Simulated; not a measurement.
CrCuSe2:

```
CELL_PARAMETERS angstrom
1.83800 1.06117 6.45667
-1.83800 1.06117 6.45667
0.00000 -2.12234 6.45667
ATOMIC_POSITIONS crystal
Se 0.26100 0.26100 0.26100
Se 0.73900 0.73900 0.73900
Cu 0.85600 0.85600 0.85600
Cr 0.00000 0.00000 0.00000
```

Base run:

* Program: an electronic-structure code
* Functional: PBEsol
* Potentials or basis: built-in PAW
* Cutoff: 420 eV (not typed: the program's choice for these potentials)
* k mesh: 9 × 9 × 9
* Occupations: fermi-dirac, width 0.05 eV
* Spin: collinear spin, ferromagnetic start
* Starting moments: [0.0, 0.0, 0.6, 3.0] μB

Its results: pressure -2.7 GPa; net moment 3.00 μB per cell; site moments Se -0.03, -0.07; Cu -0.01; Cr +2.81 μB; largest force 0.807 eV/Å.

Question: The run is repeated on the same cell with these changes: functional from PBEsol to LDA. What comes out?

Answer: Pressure -5.9 GPa; net moment 2.99 μB per cell; site moments Se -0.02, -0.06; Cu +0.00; Cr +2.77 μB; largest force 0.816 eV/Å.

LDA binds more tightly than PBEsol, so the same cell stands under less pressure.

Caveats: only a ferromagnetic start was run, and an antiferromagnetic order may lie lower in energy; the PAW data sets come from PBE, with cores solved anew for the run's functional, which leaves a small shift of forces and pressure.

Wall time of the runs with 4 atoms in the input: PBEsol band structure, 46 s on 2 threads of Intel Xeon 6975P-C (Granite Rapids); LDA band structure, 93 s on 2 threads of Intel Xeon at 2.7 GHz. The times give a sense of scale, and aren't a controlled comparison. The hosts were shared with other jobs. The program was a development build.
